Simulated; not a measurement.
## SrGaSnH (P3m1): phonons

Method: PBEsol, all-electron LAPW, scalar-relativistic.

The cell comes from a PAW relaxation under the same functional.

Launched as:

```sh
dft run input.yaml --threads 1 --pin off --max-ram 3072MiB --backend cpu --events-out ev --progress --plain --runs-dir out
```

input.yaml:

```yaml
crystal:
  lattice:
    - [4.423127629, 0.0, 0.0]
    - [-2.2115638145, 3.8305408909, 0.0]
    - [0.0, 0.0, 5.02040077676]
  atoms:
    - { symbol: Sr, position: [0.0, 0.0, -0.001427044269] }
    - { symbol: Ga, position: [0.666666666667, 0.333333333333, 0.597943983188] }
    - { symbol: Sn, position: [0.333333333333, 0.666666666667, 0.449869287662] }
    - { symbol: H, position: [0.666666666667, 0.333333333333, 0.942913773419] }
kpoints:
  mp_grid: { grid: [6, 6, 4] }
scf:
  occupations: { method: fixed }
hamiltonian:
  xc: pbesol
  pseudopotentials: { kind: all_electron, lapw: { basis_error: 0.001 } }
phonons:
  supercell: [1, 1, 1]
```

Output (shortened where marked):

```
Warning: RAYON_NUM_THREADS=1 ignored (pool sized by the plan → 1); use --threads N
LAPW: plane waves up to 10.104 Å⁻¹, error target 1.0e-3 eV per atom; small_component_spin mean_spin; H in spheres of 0.548 Å, 1 of its electrons in bands, Dirac shells []; Ga in spheres of 1.132 Å, 21 of its electrons in bands, ...
Engine: dft, aarch64-unknown-linux-gnu
Pseudopotentials: kind: all_electron
Pseudopotential: Sr, LAPW, valence charge 28, lapw/all_electron/scalar/gaussian/Sr, Koelling and Harmon's equation, gaussian nucleus
Pseudopotential: Ga, LAPW, valence charge 21, lapw/all_electron/scalar/gaussian/Ga, Koelling and Harmon's equation, gaussian nucleus
Pseudopotential: Sn, LAPW, valence charge 32, lapw/all_electron/scalar/gaussian/Sn, Koelling and Harmon's equation, gaussian nucleus
Pseudopotential: H, LAPW, valence charge 1, lapw/all_electron/scalar/gaussian/H, Koelling and Harmon's equation, gaussian nucleus
Functional definition: PBEsol
  exchange = pbesol_x
  correlation = pbesol_c
davidson cushion auto → on  (no smearing: the cushion is to keep the highest requested band from converging to the state above it; pin scf.eigensolver.cushion to override)
Crystal: 4 atoms, lattice volume = 85.061 Å³
Basis set: ecut = 388.944910566659 eV, 1487 PW (Γ), exchange–correlation at level 2
Bands: 50, of which v1, the nominal top of the filled ones, is band 41 counted from 1 (40 counted from 0)
Symmetry: 6 space group operations
k-points: 24 of 144 (time reversal used)
Non-local potential: Sr, projectors of the file, none
Non-local potential: Ga, projectors of the file, none
Non-local potential: Sn, projectors of the file, none
Non-local potential: H, projectors of the file, none
Initial density: superposition of atomic densities (chi_scale 0.1, normalization cell, long waves kept (reshape's long-wave potential 0.00 eV rms))
Initial wavefunctions: plane waves of lowest kinetic energy (no species holds an atomic orbital)
Functional: x = pbesol(κ = 0.804, μ = 0.12345679012345678), c = pbesol(β = 0.046)
iter 1 solved again at ethr=1.15e-3 eV; its pass at ethr=1.00e-1 eV (dr2=9.45e-1 eV) is discarded
SCF iter   1: F=—  HF=-307360.198642 eV  |F-HF|=—  |Δ(HF+E_count)|=         —  Δρ=3.12e-2  dr2=9.47e-1  ethr=1.15e-3  ⟨swp⟩=2.0  Hψ=7237  notcnv=0
preconditioner: auto → Resta (q_TF=auto, 2.712 Å⁻¹)  ε∞=2.8  [insulator: Δε(μ)=0.394 eV  Ē_g=18.152 eV  n_scr=22 (ndim 8)  ℏωp=24.2 eV  f_vac=0.000  ε∞_Penn≈2.8]
SCF iter   2: F=—  HF=-307359.884985 eV  |F-HF|=—  |Δ(HF+E_count)|=   3.14e-1  Δρ=1.52e-2  dr2=2.54e-1  ethr=1.15e-3  ⟨swp⟩=3.0  Hψ=3605  notcnv=0
SCF iter   3: F=—  HF=-307359.834035 eV  |F-HF|=—  |Δ(HF+E_count)|=   5.10e-2  Δρ=5.19e-3  dr2=2.63e-2  ethr=3.10e-4  ⟨swp⟩=3.0  Hψ=3691  notcnv=0
SCF iter   4: F=—  HF=-307359.805550 eV  |F-HF|=—  |Δ(HF+E_count)|=   2.85e-2  Δρ=2.24e-3  dr2=5.23e-3  ethr=3.21e-5  ⟨swp⟩=3.0  Hψ=3705  notcnv=0
iter 5 solved again at ethr=5.68e-7 eV; its pass at ethr=6.38e-6 eV (dr2=4.66e-4 eV) is discarded
SCF iter   5: F=—  HF=-307359.806020 eV  |F-HF|=—  |Δ(HF+E_count)|=         —  Δρ=6.65e-4  dr2=4.65e-4  ethr=5.68e-7  ⟨swp⟩=2.0  Hψ=6265  notcnv=0
[... 78 lines left out ...]
preconditioner: auto → Resta (q_TF=auto, 2.712 Å⁻¹)  ε∞=2.7  [insulator: Δε(μ)=0.477 eV  Ē_g=18.408 eV  n_scr=22 (ndim 8)  ℏωp=24.2 eV  f_vac=0.050  ε∞_Penn≈2.7]
SCF iter   2: F=—  HF=-307359.805806 eV  |F-HF|=—  |Δ(HF+E_count)|=   1.55e-5  Δρ=1.62e-4  dr2=2.45e-5  ethr=9.85e-8  ⟨swp⟩=2.3  Hψ=6882  notcnv=0
iter 3 solved again at ethr=3.42e-10 eV; its pass at ethr=2.99e-8 eV (dr2=2.80e-7 eV) is discarded
SCF iter   3: F=—  HF=-307359.805801 eV  |F-HF|=—  |Δ(HF+E_count)|=   5.67e-6  Δρ=1.67e-5  dr2=2.81e-7  ethr=3.42e-10  ⟨swp⟩=2.1  Hψ=12535  notcnv=0
SCF iter   4: F=—  HF=-307359.805801 eV  |F-HF|=—  |Δ(HF+E_count)|=   4.74e-8  Δρ=7.19e-6  dr2=5.89e-8  ethr=3.42e-10  ⟨swp⟩=3.0  Hψ=7583  notcnv=0
SCF iter   5: F=—  HF=-307359.805801 eV  |F-HF|=—  |Δ(HF+E_count)|=   1.82e-7  Δρ=3.51e-6  dr2=1.22e-8  ethr=7.18e-11  ⟨swp⟩=3.0  Hψ=7202  notcnv=0
SCF iter   6: F=—  HF=-307359.805801 eV  |F-HF|=—  |Δ(HF+E_count)|=   8.85e-9  Δρ=1.08e-6  dr2=1.18e-9  ethr=1.62e-11 (applied; sched 1.48e-11)  ⟨swp⟩=3.0  Hψ=7349  notcnv=0
SCF iter   7: F=-307359.805801 eV  HF=-307359.805801 eV  |F-HF|=5.82e-11  |Δ(HF+E_count)|=  4.66e-10  Δρ=2.14e-7  dr2=4.63e-11  ethr=1.48e-11 (applied; sched 1.44e-12)  ⟨swp⟩=2.0  Hψ=6862  notcnv=0
SCF 8 converged in 7 iterations: F = -307359.805801 eV  dr2 = 4.63e-11
iter 1 solved again at ethr=1.02e-7 eV; its pass at ethr=1.00e-1 eV (dr2=8.40e-5 eV) is discarded
SCF iter   1: F=—  HF=-307359.805893 eV  |F-HF|=—  |Δ(HF+E_count)|=         —  Δρ=2.91e-4  dr2=8.00e-5  ethr=1.02e-7  ⟨swp⟩=5.0  Hψ=18547  notcnv=0
preconditioner: auto → Resta (q_TF=auto, 2.712 Å⁻¹)  ε∞=2.7  [insulator: Δε(μ)=0.476 eV  Ē_g=18.411 eV  n_scr=22 (ndim 8)  ℏωp=24.2 eV  f_vac=0.051  ε∞_Penn≈2.7]
SCF iter   2: F=—  HF=-307359.805878 eV  |F-HF|=—  |Δ(HF+E_count)|=   1.53e-5  Δρ=1.62e-4  dr2=2.44e-5  ethr=9.75e-8  ⟨swp⟩=2.3  Hψ=6884  notcnv=0
iter 3 solved again at ethr=3.83e-10 eV; its pass at ethr=2.97e-8 eV (dr2=3.14e-7 eV) is discarded
SCF iter   3: F=—  HF=-307359.805873 eV  |F-HF|=—  |Δ(HF+E_count)|=   5.42e-6  Δρ=1.74e-5  dr2=3.14e-7  ethr=3.83e-10  ⟨swp⟩=2.1  Hψ=12540  notcnv=0
SCF iter   4: F=—  HF=-307359.805872 eV  |F-HF|=—  |Δ(HF+E_count)|=   2.83e-7  Δρ=8.63e-6  dr2=7.73e-8  ethr=3.83e-10  ⟨swp⟩=3.0  Hψ=7522  notcnv=0
SCF iter   5: F=—  HF=-307359.805872 eV  |F-HF|=—  |Δ(HF+E_count)|=   1.38e-7  Δρ=4.00e-6  dr2=1.54e-8  ethr=9.42e-11  ⟨swp⟩=3.0  Hψ=7151  notcnv=0
SCF iter   6: F=—  HF=-307359.805872 eV  |F-HF|=—  |Δ(HF+E_count)|=   1.50e-8  Δρ=1.24e-6  dr2=1.46e-9  ethr=1.88e-11  ⟨swp⟩=3.0  Hψ=7231  notcnv=0
SCF iter   7: F=-307359.805872 eV  HF=-307359.805872 eV  |F-HF|=4.07e-10  |Δ(HF+E_count)|=  5.24e-10  Δρ=2.49e-7  dr2=6.05e-11  ethr=1.48e-11 (applied; sched 1.78e-12)  ⟨swp⟩=2.0  Hψ=6862  notcnv=0
SCF 9 converged in 7 iterations: F = -307359.805872 eV  dr2 = 6.05e-11
SCF converged after 11 iterations
Free energy (F): -307359.805982 eV
Harris-Foulkes:  -307359.805982 eV  (|F-HF|=0.00e0)
Internal energy: -307359.805982 eV  (E = F + TS)
E sigma→0 (E₀):  -307359.805982 eV
Fermi energy:    10.899034 eV
--- Per-component energies (eV) ---
  E_band       = -9368.141352
  E_kinetic    = 319626.598825
  E_xc         = -9262.795367
  E_electrostatic = -617723.609440  (all electrons and nuclei)
  E_smearing   = -0.000000  (= −TS)
  E_closure    = 0.000000  (closes the sum)
  Σ components = -307359.805982   (vs F -307359.805982, Δ=0.00e0)
  Basis errors (estimates in eV, not in F): energy 4.2e-4 per atom: plane waves 3.8e-4 (2.5e-4 summed), levels above the bands 0.0e0, relativity 2.2e-8, radial functions 4.3e-5, core shells 1.5e-7; eigenvalues (radial functions ...
--- Forces (eV/Å), atoms counted from 1 ---
  atom   1  Sr     0.00000000     0.00000000    -0.00515386
  atom   2  Ga     0.00000000     0.00000000     0.01043736
  atom   3  Sn     0.00000000     0.00000000     0.00094232
  atom   4  H      0.00000000    -0.00000000    -0.00622629
  max |Σ_I F_I| component: 4.63e-7 eV/Å
--- Phonons: 8 displaced members + reference (amplitude 0.01 Å, Σ member SCF iterations 54) ---
  symmetry images taken by strict's conditions (phonons.symmetry_images: auto; settled by no image being taken that strict refuses)
  ASR residual: 3.039e-4 → 0.000e0 eV/Å²; symmetrization residual: 2.809e-4 eV/Å²
  largest component of a force at the reference: 1.0e-2 eV/Å
  ASR residual per site (eV/Å²): 2.15e-4 2.30e-4 3.04e-4 1.55e-4
  Γ frequencies (cm⁻¹): 0.00 0.00 0.00 106.50 106.50 117.74 139.20 215.07 215.07 692.95 692.95 1187.86
  density of states and harmonic sums: on the 16×16×12 q-mesh, interpolated from the force constants of a 1×1×1 supercell (no non-analytic term)
  largest difference from the sums on the solved wave vectors: F 5.87e-1 eV, S 8.46e-4 and C_V 2.58e-4 eV/K
```

The calculation finished and met its thresholds.

### Zone-centre phonons

Harmonic phonons of a crystal by Kohn-Sham DFT at the given cell, standard atomic masses, acoustic sum rule imposed; negative wavenumbers are unstable modes; optical zone-centre levels upwards with Mulliken labels, activity, and the element with most of the kinetic energy.

- Point group: 3m

| number | phonon wavenumber (cm⁻¹) | label | infrared | raman | lead element |
| --- | --- | --- | --- | --- | --- |
| 1 | 106.5 | E | yes | yes | Sr |
| 2 | 117.7 | A1 | yes | yes | Sr |
| 3 | 139.2 | A1 | yes | yes | Ga |
| 4 | 215.1 | E | yes | yes | Ga |
| 5 | 693 | E | yes | yes | H |
| 6 | 1188 | A1 | yes | yes | H |

Caveats: zone-boundary modes aren't tested; no LO-TO term at the zone centre.

Time and hardware: 20 min on 1 thread of Arm Neoverse V1, on a shared host, peak memory 0.71 GiB.
